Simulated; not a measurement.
# Calculated O-17 NMR of the central transition for WO3

Cell: a Materials Project structure (computed, not necessarily an observed phase).

Space group P2_1/c (No. 14); a = 5.3058, b = 5.2073, c = 7.6932 Å, β = 91.50°.

```csv
site,Wyckoff,site symmetry,x,y,z
W,4e,1,0.7458,0.2683,0.7168
O5,4e,1,0.4593,0.0346,0.2160
O6,4e,1,0.2517,0.6829,0.0061
O8,4e,1,0.0332,0.0373,0.7838
```

One atom of each set is listed.

The numbers come from a DFT calculation (PBE, plane waves and PAW, scalar-relativistic, 420 eV cutoff, Γ-centred 4×5×3 k-points, Fermi–Dirac smearing 0.02 eV).

O-17 has I = 5/2 and Q = -25.58 mb (Pyykkö 2018); at 21.1 T its Larmor frequency is ν₀ = 121.8 MHz. Only the quadrupole interaction is simulated: positions count from each site's isotropic chemical shift, and J coupling is left out, as are shift anisotropy and dipolar coupling, which fast spinning averages.

Task: What does the O-17 spectrum (fast magic-angle spinning) show for each site?

Result: 

```tsv
site	first shell	C_Q (MHz)	η	P_Q (MHz)	δ_QIS (ppm)	breadth (kHz)
O5	2 W at 1.83–1.99 Å, angle 154°	-2.66	0.10	2.67	-2.87	0.772
O6	2 W at 1.77–2.15 Å, angle 159°	-1.68	0.13	1.69	-1.15	0.312
O8	2 W at 1.83–2.00 Å, angle 161°	-2.40	0.36	2.45	-2.42	0.682
```

δ_QIS = −(ν_Q²/30ν₀²)[I(I+1) − 3/4](1 + η²/3) × 10⁶ ppm with ν_Q = 3|C_Q|/[2I(2I−1)]; it falls as 1/B₀² in ppm, and the breadth as 1/B₀ in kHz.

At O8 V_zz points along the shorter of its two bonds, to W (within 6°).

Without spin–orbit coupling the gradients at and beside W can be off by some per cent, at some sites by more.

Cost: a run of the calculation behind this (16 atoms in its input) took 23 s of wall time on one thread of Intel Xeon Platinum 8488C (Sapphire Rapids). Launch command: `dft run input.yaml --threads 1 --pin off --max-ram 2560MiB --backend cpu --events-out ev --progress --plain --runs-dir out`. The host was shared, and the program was a development build.
